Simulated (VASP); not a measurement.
# ScAlN2 (I4_1/amd) in VASP: notebook

The runs below take ScAlN2 through single point, with PBE.

Everything below comes from runs of VASP 6.6.1. Logs are shortened: lines on timing, memory, paths and dates and some standing lists are left out, and cuts for length are marked.

**1. The undisturbed crystal**

Symmetry: I4_1/amd, No. 141, tetragonal system. The conventional cell has a = 4.399 Å, b = 4.399 Å, c = 8.397 Å, α = 90.00°, β = 90.00°, γ = 90.00°. Around Sc (site symmetry -4m2) lie 6 N at 2.20 Å. Around Al (site symmetry -4m2) lie 6 N at 1.99 to 2.20 Å. N (site symmetry 2mm) has 3 Al at 1.99 to 2.20 Å and 3 Sc at 2.20 Å as nearest neighbours.

The cell comes from a database or a generator and needn't be the stable form of this composition.

**2. Single point, PBE**

File INCAR:

```
SYSTEM = ScAlN2
ADDGRID  = .FALSE.      
ALGO     = Normal         ! electronic algorithm
EDIFF    = 1E-5           ! SCF threshold, eV
ENCUT    = 460            ! plane-wave cutoff, eV
GGA      = PE             ! functional
ISIF     = 2              ! what is computed and relaxed
ISMEAR   = 0              ! smearing method
LASPH    = .TRUE.         ! aspherical terms in the spheres
LCHARG   = .FALSE.        ! write CHGCAR
LREAL    = .FALSE.        ! projectors in reciprocal space
LWAVE    = .FALSE.        ! write WAVECAR
NELM     = 100            ! most SCF steps
PREC     = Accurate       ! precision mode
SIGMA    = 0.05           ! smearing width, eV
```

File KPOINTS:

```
k-points
0
G
  4 4 4
  0 0 0
```

File POSCAR:

```
ScAlN2
1.0
   -2.1994840000      2.1994840000      4.1986215000
    2.1994840000     -2.1994840000      4.1986215000
    2.1994840000      2.1994840000     -4.1986215000
Sc Al N
2 2 4
Direct
    0.0249300000      0.0218680000      0.0351080000
    0.7198370000      0.2671030000      0.4923180000
    0.4765170000      0.5115960000     -0.0129080000
    0.2484910000      0.7593750000      0.5245910000
    0.7367600000      0.7096570000     -0.0236770000
    0.0068390000      0.5017400000      0.4914030000
    0.2796040000      0.2446150000      0.0075380000
    0.4969160000      0.9859050000      0.4975910000
```

Potentials or basis: VASP PAW PBE potentials, release 64 (Sc_sv, Al, N).

Started as:

```bash
$ cat potpaw_PBE.64/Sc_sv/POTCAR potpaw_PBE.64/Al/POTCAR potpaw_PBE.64/N/POTCAR > POTCAR
$ mpirun -np 1 vasp_std > vasp.out
```

OUTCAR:

```text
SYSTEM = ScAlN2
   EDIFF = 1E-5
   ENCUT = 460
   GGA = PE
   ISIF = 2
   ISMEAR = 0
   LASPH = .TRUE.
   LREAL = .FALSE.
   NELM = 100
   PREC = Accurate

 Found     36 irreducible k-points:

 Following reciprocal coordinates:
            Coordinates               Weight
  0.000000  0.000000  0.000000      1.000000
  0.250000  0.000000  0.000000      2.000000
  0.000000  0.250000  0.000000      2.000000
  0.000000  0.250000 -0.250000      2.000000
  0.250000  0.000000 -0.250000      2.000000
  0.500000  0.000000  0.000000      1.000000
   k-points           NKPTS =     36   k-points in BZ     NKDIM =     36   number of bands    NBANDS=     29
   number of dos      NEDOS =    301   number of ions     NIONS =      8
   total plane-waves  NPLWV =  64000
   dimension x,y,z NGX =    40 NGY =   40 NGZ =   40
   dimension x,y,z NGXF=    80 NGYF=   80 NGZF=   80
   ions per type =               2   2   4
   NGX,Y,Z   is equivalent  to a cutoff of  12.73, 12.73, 12.73 a.u.
   NGXF,Y,Z  is equivalent  to a cutoff of  25.45, 25.45, 25.45 a.u.
 SYSTEM =  ScAlN2
   PREC   = accura    normal or accurate (medium, high low for compatibility)
   ISTART =      0    job   : 0-new  1-cont  2-samecut
   ICHARG =      2    charge: 1-file 2-atom 10-const
   ISPIN  =      1    spin polarized calculation?
   LNONCOLLINEAR =      F non collinear calculations
   LSORBIT =      F    spin-orbit coupling
   LASPH  =      T    aspherical Exc in radial PAW
   ENCUT  =  460.0 eV  33.81 Ry    5.81 a.u.   9.14  9.14  9.14*2*pi/ulx,y,z
   NELM   =    100;   NELMIN=  2; NELMDL= -5     # of ELM steps
   EDIFF  = 0.1E-04   stopping-criterion for ELM
   LREAL  =      F    real-space projection
   EDIFFG = 0.1E-03   stopping-criterion for IOM
   NSW    =      0    number of steps for IOM
   IBRION =     -1    ionic relax: 0-MD 1-quasi-New 2-CG
   NFREE  =      0    steps in history (QN), initial steepest desc. (CG)
   ISIF   =      2    stress and relaxation
   ISYM   =      2    0-nonsym 1-usesym 2-fastsym
   POTIM  = 0.5000    time-step for ionic-motion
   TEBEG  =    0.0;   TEEND  =   0.0 temperature during run
   PSTRESS=    0.0 pullay stress
   NELECT =      48.0000    total number of electrons
   NUPDOWN=      -1.0000    fix difference up-down
   EMIN   =  10.00;   EMAX   =-10.00  energy-range for DOS
   EFERMI =   0.00;   METHOD = LEGACY
   ISMEAR =     0;   SIGMA  =   0.05  broadening in eV -4-tet -1-fermi 0-gaus
   EFERMI_NEDOS =   21; number of points for ismear=-14 and -15
   IALGO  =     38    algorithm
   IMIX   =      4    mixing-type and parameters
     AMIX     =   0.40;   BMIX     =  1.00
     AMIX_MAG =   1.60;   BMIX_MAG =  1.00
  volume/ion in A,a.u.               =      10.16        68.54
  Fermi-wavevector in a.u.,A,eV,Ry     =   1.373681  2.595880 25.674176  1.886999
  Thomas-Fermi vector in A             =   2.499176
   LORBIT       =      0    0 simple, 1 ext, 2 COOP (PROOUT), +10 PAW based schemes
   GGA     = PE    functional components
   LHFCALC =     F    Hartree Fock is set to
   AEXX    =    0.0000 exact exchange contribution
   IVDW    =     0    specifies the selected vdW correction
   LEPSILON=     F    determine dielectric tensor
   LRPA    =     F    only Hartree local field effects (RPA)
 non-spin polarized calculation
 Gauss-broadening in eV      SIGMA  =   0.05
  energy-cutoff  :      460.00
  volume of cell :       81.25
 maximum number of plane-waves:      1854
 NGX is ok and might be reduce to    40
   NGX = 19   NGY = 19   NGZ = 19

 number of electron      48.0000001 magnetization

 Free energy of the ion-electron system (eV)
  ---------------------------------------------------
  ext. energy  EPLUGINS =         0.00000000
  ---------------------------------------------------
  free energy    TOTEN  =       -64.22036676 eV

  energy without entropy =      -64.22036676  energy(sigma->0) =      -64.22036676

 E-fermi :   7.2728     XC(G=0): -11.9082

 val. band max:        7.0147652728   @ k =   0.0000   0.0000   0.0000
 cond. band min:       8.3391913570   @ k =   0.5000   0.5000   0.5000
 fundamental gap:      1.3244260842
 Fermi energy:         7.2728276800

 k-point     1 :       0.0000    0.0000    0.0000
  band No.  band energies     occupation
      1     -40.8397      2.00000
      2     -40.4944      2.00000
      3     -19.7817      2.00000
      4     -19.5909      2.00000
      5     -19.5673      2.00000
      6     -19.3022      2.00000
[... 21 lines left out ...]
     28      10.9545      0.00000
     29      11.2626      0.00000

 k-point     2 :       0.2500    0.0000    0.0000
  band No.  band energies     occupation
      1     -40.8342      2.00000
      2     -40.4995      2.00000
      3     -19.7729      2.00000
      4     -19.6229      2.00000
      5     -19.6027      2.00000
      6     -19.2879      2.00000
[... 21 lines left out ...]
     28      11.6801      0.00000
     29      11.8379      0.00000

 k-point     3 :       0.0000    0.2500    0.0000
  band No.  band energies     occupation
      1     -40.8361      2.00000
      2     -40.4974      2.00000
      3     -19.7745      2.00000
      4     -19.6326      2.00000
      5     -19.5765      2.00000
      6     -19.3043      2.00000
[... 21 lines left out ...]
     28      11.6127      0.00000
     29      11.7963      0.00000

 k-point     4 :       0.0000    0.2500   -0.2500
  band No.  band energies     occupation
      1     -40.8367      2.00000
      2     -40.4968      2.00000
      3     -19.8053      2.00000
      4     -19.6154      2.00000
      5     -19.5941      2.00000
      6     -19.2919      2.00000
[... 21 lines left out ...]
     28      11.4530      0.00000
     29      11.6811      0.00000

 k-point     5 :       0.2500    0.0000   -0.2500
  band No.  band energies     occupation
      1     -40.8364      2.00000
      2     -40.4972      2.00000
      3     -19.7776      2.00000
      4     -19.6333      2.00000
      5     -19.5752      2.00000
      6     -19.3039      2.00000
[... 21 lines left out ...]
     28      11.6073      0.00000
     29      11.7647      0.00000

 k-point     6 :       0.5000    0.0000    0.0000
  band No.  band energies     occupation
      1     -40.8285      2.00000
      2     -40.5047      2.00000
      3     -19.7643      2.00000
      4     -19.6746      2.00000
      5     -19.6146      2.00000
      6     -19.2694      2.00000
[... 21 lines left out ...]
     28      11.8036      0.00000
     29      11.9415      0.00000

 [... further k-points ...]

------------------------ aborting loop because EDIFF is reached ----------------------------------------

  FORCE on cell =-STRESS in cart. coord.  units (eV):
  Direction    XX          YY          ZZ          XY          YZ          ZX
  --------------------------------------------------------------------------------------
  -------------------------------------------------------------------------------------
  Total        2.7116282      2.2626363      0.9811839      0.2733202      1.5356498      0.0105582
  in kB       53.4727345     44.6187082     19.3487380      5.3898172     30.2826898      0.2082062
  external PRESSURE =      39.1467269 kB  Pullay stress =       0.0000000 kB

 VOLUME and BASIS-vectors are now :
 -----------------------------------------------------------------------------
  energy-cutoff  :      460.00
  volume of cell :       81.25
      direct lattice vectors                 reciprocal lattice vectors
    -2.199484000  2.199484000  4.198621500     0.000000000  0.227326046  0.119086705
     2.199484000 -2.199484000  4.198621500     0.227326046  0.000000000  0.119086705
     2.199484000  2.199484000 -4.198621500     0.227326046  0.227326046  0.000000000

 POSITION                                       TOTAL-FORCE (eV/Angst)
 -----------------------------------------------------------------------------------
      0.07048      0.08395      0.04908        -0.708162     -1.498574     -1.368431
      0.08706      2.07863      2.07673        -1.342624      2.532676      0.781204
      2.24825      2.09394      0.00429         0.004948      0.846658     -0.341468
      2.27751      0.03015      2.02909        -0.145219     -0.346698      1.028016
      2.08779      2.20702      1.97375         2.072766      0.049576      0.070591
      2.16936     -0.00769      0.07212         0.663052      0.644555      0.288109
     -0.06038      0.09354      2.16935        -0.241990     -2.048385      0.579994
      2.16997      0.01892      4.13661        -0.302771     -0.179808     -1.038014
 -----------------------------------------------------------------------------------
    total drift:                                0.000104     -0.000666      0.003265

  FREE ENERGIE OF THE ION-ELECTRON SYSTEM (eV)
  ---------------------------------------------------
  free  energy   TOTEN  =       -64.2203667643 eV

  energy  without entropy=      -64.2203667643  energy(sigma->0) =      -64.22036676
```

OSZICAR:

```text
N       E                     dE             d eps       ncg     rms          rms(c)
DAV:   1     0.619523406207E+03    0.61952E+03   -0.20142E+04  2088   0.157E+03
DAV:   2     0.447124128740E+02   -0.57481E+03   -0.56343E+03  2368   0.574E+02
DAV:   3    -0.698412429909E+02   -0.11455E+03   -0.10986E+03  3553   0.204E+02
DAV:   4    -0.767355812862E+02   -0.68943E+01   -0.68633E+01  3296   0.537E+01
DAV:   5    -0.768813000008E+02   -0.14572E+00   -0.14504E+00  3296   0.958E+00    0.257E+01
DAV:   6    -0.642227679944E+02    0.12659E+02   -0.70689E+01  3208   0.610E+01    0.106E+01
DAV:   7    -0.643133190060E+02   -0.90551E-01   -0.34687E+00  3312   0.162E+01    0.700E+00
DAV:   8    -0.642389647901E+02    0.74354E-01   -0.54825E-01  3016   0.542E+00    0.986E-01
DAV:   9    -0.642216367624E+02    0.17328E-01   -0.68049E-02  3216   0.172E+00    0.500E-01
DAV:  10    -0.642202539196E+02    0.13828E-02   -0.14245E-02  3112   0.104E+00    0.140E-01
DAV:  11    -0.642203579827E+02   -0.10406E-03   -0.91130E-04  3504   0.267E-01    0.620E-02
DAV:  12    -0.642203682944E+02   -0.10312E-04   -0.16227E-04  2584   0.101E-01    0.224E-02
DAV:  13    -0.642203667643E+02    0.15301E-05   -0.46929E-05  2216   0.740E-02
   1 F= -.64220367E+02 E0= -.64220367E+02  d E =-.118924E-14
```

It took 98 s on 1 thread of Intel Xeon Platinum 8259CL at 2.50GHz (Skylake/Cascade Lake), shared host; peak memory 0.27 GiB.

These settings aren't checked as converged: the numbers below hold their error.

What came out:

| Quantity | Value |
| --- | --- |
| Free energy | -64.2204 eV |
| Pressure | 3.9 GPa |
| Largest force | 2.971 eV/Å |
| Band gap on the k mesh | 1.32 eV, indirect (least direct gap 1.77 eV) |

Caveat: the k mesh is coarse (spacing up to 0.50 Å⁻¹), so the values aren't converged; the cutoff is under 1.25 times the usual one of these potentials, so pressure, stress and relaxed cells hold a basis-set (Pulay) error.

**3. Single point, PBE**

INCAR, as its differences from that of step 2:

```diff
@@ -1,5 +1,5 @@
 SYSTEM = ScAlN2
-ADDGRID  = .FALSE.      
+ADDGRID  = .TRUE.       
 ALGO     = Normal         ! electronic algorithm
-EDIFF    = 1E-5           ! SCF threshold, eV
+EDIFF    = 1E-7           ! SCF threshold, eV
 ENCUT    = 460            ! plane-wave cutoff, eV
```

KPOINTS is that of step 2.

POSCAR is that of step 2.

Potentials or basis: VASP PAW PBE potentials, release 64 (Sc_sv, Al, N).

Started as:

```bash
$ cat potpaw_PBE.64/Sc_sv/POTCAR potpaw_PBE.64/Al/POTCAR potpaw_PBE.64/N/POTCAR > POTCAR
$ mpirun -np 1 vasp_std > vasp.out
```

OUTCAR:

```text
SYSTEM = ScAlN2
   EDIFF = 1E-7
   ENCUT = 460
   GGA = PE
   ISIF = 2
   ISMEAR = 0
   LASPH = .TRUE.
   LREAL = .FALSE.
   NELM = 100
   PREC = Accurate

 Found     36 irreducible k-points:

 Following reciprocal coordinates:
            Coordinates               Weight
  0.000000  0.000000  0.000000      1.000000
  0.250000  0.000000  0.000000      2.000000
  0.000000  0.250000  0.000000      2.000000
  0.000000  0.250000 -0.250000      2.000000
  0.250000  0.000000 -0.250000      2.000000
  0.500000  0.000000  0.000000      1.000000
   k-points           NKPTS =     36   k-points in BZ     NKDIM =     36   number of bands    NBANDS=     29
   number of dos      NEDOS =    301   number of ions     NIONS =      8
   total plane-waves  NPLWV =  64000
   dimension x,y,z NGX =    40 NGY =   40 NGZ =   40
   dimension x,y,z NGXF=    80 NGYF=   80 NGZF=   80
   ions per type =               2   2   4
   NGX,Y,Z   is equivalent  to a cutoff of  12.73, 12.73, 12.73 a.u.
   NGXF,Y,Z  is equivalent  to a cutoff of  25.45, 25.45, 25.45 a.u.
 SYSTEM =  ScAlN2
   PREC   = accura    normal or accurate (medium, high low for compatibility)
   ISTART =      0    job   : 0-new  1-cont  2-samecut
   ICHARG =      2    charge: 1-file 2-atom 10-const
[... 66 lines left out ...]
      2     -40.4930      2.00000
      3     -19.7803      2.00000
      4     -19.5894      2.00000
      5     -19.5658      2.00000
      6     -19.3009      2.00000
[... 181 lines left out ...]
     28      11.8037      0.00000
     29      11.9404      0.00000

 [... further k-points ...]

------------------------ aborting loop because EDIFF is reached ----------------------------------------

  FORCE on cell =-STRESS in cart. coord.  units (eV):
  Direction    XX          YY          ZZ          XY          YZ          ZX
  --------------------------------------------------------------------------------------
  -------------------------------------------------------------------------------------
  Total        2.7220377      2.2729161      0.9909157      0.2728178      1.5361394      0.0102916
  in kB       53.6780070     44.8214240     19.5406483      5.3799084     30.2923444      0.2029482
  external PRESSURE =      39.3466931 kB  Pullay stress =       0.0000000 kB

 VOLUME and BASIS-vectors are now :
 -----------------------------------------------------------------------------
  energy-cutoff  :      460.00
  volume of cell :       81.25
      direct lattice vectors                 reciprocal lattice vectors
    -2.199484000  2.199484000  4.198621500     0.000000000  0.227326046  0.119086705
     2.199484000 -2.199484000  4.198621500     0.227326046  0.000000000  0.119086705
     2.199484000  2.199484000 -4.198621500     0.227326046  0.227326046  0.000000000

 POSITION                                       TOTAL-FORCE (eV/Angst)
 -----------------------------------------------------------------------------------
      0.07048      0.08395      0.04908        -0.708459     -1.501014     -1.371504
      0.08706      2.07863      2.07673        -1.343564      2.535659      0.782193
      2.24825      2.09394      0.00429         0.004962      0.846691     -0.341775
      2.27751      0.03015      2.02909        -0.144700     -0.346873      1.028512
      2.08779      2.20702      1.97375         2.073480      0.049608      0.070856
      2.16936     -0.00769      0.07212         0.663461      0.644385      0.289288
     -0.06038      0.09354      2.16935        -0.242237     -2.048839      0.581119
      2.16997      0.01892      4.13661        -0.302941     -0.179617     -1.038689
 -----------------------------------------------------------------------------------
    total drift:                                0.000335     -0.000003     -0.000082

  FREE ENERGIE OF THE ION-ELECTRON SYSTEM (eV)
  ---------------------------------------------------
  free  energy   TOTEN  =       -64.2203624701 eV

  energy  without entropy=      -64.2203624701  energy(sigma->0) =      -64.22036247
```

stdout:

```text
POSCAR found type information on POSCAR ScAlN
 POSCAR found :  3 types and       8 ions
 scaLAPACK will be used
 LDA part: xc-table for (Slater+PW92), standard interpolation
 POSCAR, INCAR and KPOINTS ok, starting setup
 FFT: planning ... GRIDC
 FFT: planning ... GRID_SOFT
 FFT: planning ... GRID
 WAVECAR not read
 entering main loop
```

Run time: 2.2 min. Hardware: 1 thread of Intel Xeon Platinum 8259CL at 2.50GHz (Skylake/Cascade Lake), shared host; peak memory 0.41 GiB.

These settings aren't checked as converged: the numbers below hold their error.

Results:

* Free energy: -64.2204 eV
* Pressure: 3.9 GPa
* Largest force: 2.974 eV/Å
* Band gap on the k mesh: 1.33 eV, indirect (least direct gap 1.77 eV)

Caveat: the k mesh is coarse (spacing up to 0.50 Å⁻¹), so the values aren't converged; the cutoff is under 1.25 times the usual one of these potentials, so pressure, stress and relaxed cells hold a basis-set (Pulay) error.

**4. Single point, PBE**

File INCAR:

```
SYSTEM = ScAlN2
ADDGRID  = .FALSE.      
ALGO     = Normal         ! electronic algorithm
EDIFF    = 1E-4           ! SCF threshold, eV
ENCUT    = 460            ! plane-wave cutoff, eV
GGA      = PE             ! functional
ISIF     = 2              ! what is computed and relaxed
ISMEAR   = 0              ! smearing method
LASPH    = .TRUE.         ! aspherical terms in the spheres
LCHARG   = .FALSE.        ! write CHGCAR
LREAL    = Auto         
LWAVE    = .FALSE.        ! write WAVECAR
NELM     = 100            ! most SCF steps
PREC     = Normal         ! precision mode
SIGMA    = 0.05           ! smearing width, eV
```

KPOINTS is that of step 3.

POSCAR is that of step 3.

Started as:

```bash
$ cat potpaw_PBE.64/Sc_sv/POTCAR potpaw_PBE.64/Al/POTCAR potpaw_PBE.64/N/POTCAR > POTCAR
$ mpirun -np 1 vasp_std > vasp.out
```

It took 62 s on 1 thread of Intel Xeon Platinum 8259CL at 2.50GHz (Skylake/Cascade Lake), shared host; peak memory 0.19 GiB.

These settings aren't checked as converged: the numbers below hold their error.

Results:

```yaml
Free_energy: -64.2214 eV
Pressure: 3.9 GPa
Largest_force: 2.970 eV/Å
Band_gap_on_the_k_mesh: 1.32 eV, indirect (least direct gap 1.77 eV)
```

Caveat: the k mesh is coarse (spacing up to 0.50 Å⁻¹), so the values aren't converged; the cutoff is under 1.25 times the usual one of these potentials, so pressure, stress and relaxed cells hold a basis-set (Pulay) error.

**5. For comparison**

An earlier run on the cell as given: functional PBE; potentials or basis VASP PAW PBE potentials, release 64 (Sc_sv, Al, N); cutoff 520 eV; k mesh 9 × 9 × 9; occupations fermi-dirac, width 0.05 eV; no spin polarisation.

- Pressure: 0.0 GPa
- Band gap on the k mesh: 1.00 eV, indirect (least direct gap 1.05 eV)
